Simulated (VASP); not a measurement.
# Settings for Ge: energy and pressure at two fixed cells

Ge, R-3m (no. 166), 2 atoms in the cell. PW91; PAW potentials Ge_d (PBE set). VASP 6.6.1.

Wanted: energy difference within 1 meV/atom; pressure within 0.1 GPa; forces within 0.005 eV/Å; gap on the mesh within 0.01 eV.

Second cell: the displaced cell, volume scaled by 1.03.

The series start from ENCUT (eV): 520; k mesh: 6 x 6 x 6; PREC and ADDGRID: Accurate; LASPH: yes; EDIFF (eV): 1e-7; ALGO and mixing: Normal; LREAL: no; GGA_COMPAT: no. Each series keeps the choices made before it, and each single choice may use up half of a tolerance. Times cover all steps of a run.

## ENCUT (eV)

| ENCUT (eV) | Energy difference (meV/atom) | Pressure (GPa) | Forces, largest deviation (eV/Å) | Gap on the mesh (eV) | Time (s) |
|---|---|---|---|---|---|
| 300 | -12.5 | 2.43 | 0.0004 | 0.000 | 21 |
| 350 | -11.8 | 3.84 | 0.0001 | 0.000 | 26 |
| 400 | -11.8 | 3.52 | 0.0002 | 0.000 | 36 |
| 450 | -11.9 | 3.58 | 0.0002 | 0.000 | 40 |
| 520 | -11.9 | 3.85 | 0.0001 | 0.000 | 52 |
| 600 | -11.9 | 3.87 | 0.0001 | 0.000 | 36 |
| 700 | -11.9 | 3.85 | 0.0003 | 0.000 | 66 |
| 800 (reference) | -11.9 | 3.89 | 0.0000 | 0.000 | 105 |

Chosen: 520, the loosest value from which every tighter one stays within half of the tolerance.

The chosen value ran slower here than the next tighter one.

## k mesh

| k mesh | Energy difference (meV/atom) | Pressure (GPa) | Forces, largest deviation (eV/Å) | Gap on the mesh (eV) | Time (s) |
|---|---|---|---|---|---|
| 4 x 4 x 4 | -16.2 | 4.85 | 0.0699 | 0.000 | 34 |
| 6 x 6 x 6 | -11.9 | 3.85 | 0.0180 | 0.000 | 52 |
| 8 x 8 x 8 | -11.3 | 3.71 | 0.0046 | 0.000 | 101 |
| 10 x 10 x 10 (reference) | -11.1 | 3.65 | 0.0000 | 0.000 | 147 |

Chosen: 10 x 10 x 10; the next looser run is off by more than half of the tolerance, so convergence isn't shown beyond this value.

## PREC and ADDGRID

| PREC and ADDGRID | Energy difference (meV/atom) | Pressure (GPa) | Forces, largest deviation (eV/Å) | Gap on the mesh (eV) | Time (s) |
|---|---|---|---|---|---|
| Low | -11.5 | 3.77 | 0.0189 | 0.000 | 60 |
| Normal | -11.2 | 3.66 | 0.0000 | 0.000 | 63 |
| Accurate | -11.1 | 3.65 | 0.0000 | 0.000 | 147 |
| Accurate, ADDGRID (reference) | -11.2 | 3.65 | 0.0000 | 0.000 | 158 |

Chosen: Normal.

## LASPH

| LASPH | Energy difference (meV/atom) | Pressure (GPa) | Forces, largest deviation (eV/Å) | Gap on the mesh (eV) | Time (s) |
|---|---|---|---|---|---|
| no | -11.1 | 3.64 | 0.0004 | 0.000 | 59 |
| yes (reference) | -11.2 | 3.66 | 0.0000 | 0.000 | 63 |

Chosen: no.

## EDIFF (eV)

| EDIFF (eV) | Energy difference (meV/atom) | Pressure (GPa) | Forces, largest deviation (eV/Å) | Gap on the mesh (eV) | Time (s) |
|---|---|---|---|---|---|
| 0.0001 | -11.1 | 3.94 | 0.0003 | 0.000 | 40 |
| 1e-5 | -11.1 | 3.37 | 0.0001 | 0.000 | 52 |
| 1e-6 | -11.1 | 3.64 | 0.0000 | 0.000 | 58 |
| 1e-7 | -11.1 | 3.64 | 0.0000 | 0.000 | 59 |
| 1e-8 (reference) | -11.1 | 3.66 | 0.0000 | 0.000 | 64 |

Chosen: 1e-6.

## ALGO and mixing

| ALGO and mixing | Energy difference (meV/atom) | Pressure (GPa) | Forces, largest deviation (eV/Å) | Gap on the mesh (eV) | Time (s) |
|---|---|---|---|---|---|
| Normal | -11.1 | 3.64 | 0.0000 | 0.000 | 58 |
| Fast | -11.1 | 3.86 | 0.0001 | 0.000 | 62 |
| All | -11.1 | 3.66 | 0.0001 | 0.000 | 58 |
| Damped, TIME 0.4 | -11.1 | 3.67 | 0.0001 | 0.000 | 66 |

Chosen: Normal; no other choice that stays within half of the tolerance saves 30 % of the time.

All of these runs have EDIFF = 1e-6, as chosen above, so part of the differences may be unfinished self-consistency or another electronic state.

## LREAL

| LREAL | Energy difference (meV/atom) | Pressure (GPa) | Forces, largest deviation (eV/Å) | Gap on the mesh (eV) | Time (s) |
|---|---|---|---|---|---|
| no | -11.1 | 3.64 | 0.0000 | 0.000 | 58 |
| Auto | -11.1 | 3.64 | 0.0001 | 0.000 | 79 |

Chosen: no.

## GGA_COMPAT

| GGA_COMPAT | Energy difference (meV/atom) | Pressure (GPa) | Forces, largest deviation (eV/Å) | Gap on the mesh (eV) | Time (s) |
|---|---|---|---|---|---|
| no | -11.1 | 3.64 | 0.0000 | 0.000 | 58 |
| yes | -11.1 | 3.64 | 0.0000 | 0.000 | 68 |

Chosen: no.

## All choices together

| Input | Energy difference (meV/atom) | Pressure (GPa) | Forces, largest deviation (eV/Å) | Gap on the mesh (eV) | Time (s) |
|---|---|---|---|---|---|
| program defaults, coarse mesh (naive) | -16.4 | 4.10 | 0.0662 | 0.000 | 6.3 |
| chosen settings | -11.1 | 3.64 | 0.0004 | 0.000 | 58 |
| reference settings throughout | -11.1 | 3.71 | 0.0000 | 0.000 | 320 |

The chosen settings stay within the tolerance of the reference run, but the reference itself isn't shown to be converged in: k mesh.

The naive input against the chosen one: 4 × 4 × 4 k points instead of 10 × 10 × 10; PREC left to the program instead of Normal; ENCUT left to the program instead of 520; EDIFF left to the program instead of 1e-6; ISMEAR left to the program instead of 0; SIGMA left to the program instead of 0.02; LASPH left to the program instead of no; GGA_COMPAT left to the program instead of no.

Values of the reference run: Forces: 0.356, 0.356, 0.356, -0.356, -0.356, -0.356 eV/Å.

## The input

INCAR:
```
PREC = Normal
ENCUT = 520
EDIFF = 1E-6
ISMEAR = 0
SIGMA = 0.02
LREAL = False
LASPH = False
GGA_COMPAT = False
ALGO = Normal
NELM = 150
ISIF = 2
LWAVE = False
LCHARG = False
GGA = 91
NBANDS = 21
KPAR = 2
```

KPOINTS:
```
Automatic mesh
0
Gamma
  10 10 10
  0 0 0
```

POSCAR.step1:
```
Ge
1.0
    0.0000000000      2.8569208316      2.8569208316
    2.8569208316      0.0000000000      2.8569208316
    2.8569208316      2.8569208316      0.0000000000
Ge
2
Direct
    0.7500000000      0.7500000000      0.7500000000
    0.5051022300      0.5051022300      0.5051022300
```

POSCAR.step2:
```
Ge
1.0
    0.0000000000      2.8289100000      2.8289100000
    2.8289100000      0.0000000000      2.8289100000
    2.8289100000      2.8289100000      0.0000000000
Ge
2
Direct
    0.7500000000      0.7500000000      0.7500000000
    0.5051022300      0.5051022300      0.5051022300
```

Commands (each step's output is kept before the next begins):
```
cat potpaw_PBE.64/Ge_d/POTCAR > POTCAR
cp POSCAR.step1 POSCAR
mpirun -np 2 vasp_std > vasp.out
rm WAVECAR CHG
cp POSCAR.step2 POSCAR
mpirun -np 2 vasp_std > vasp.out
```

Limits: A zero gap at this level doesn't show that the crystal is a metal; one atom is displaced by 0.05 Å on purpose; pressure, forces and gap belong to that cell (POSCAR.step2), and the energy difference is that of POSCAR.step1 less this one.

The chosen input took VASP 6.6.1 58 s on 2 cores (Intel Xeon Platinum 8259CL @ 2.50GHz (Skylake/Cascade Lake)), a shared host.
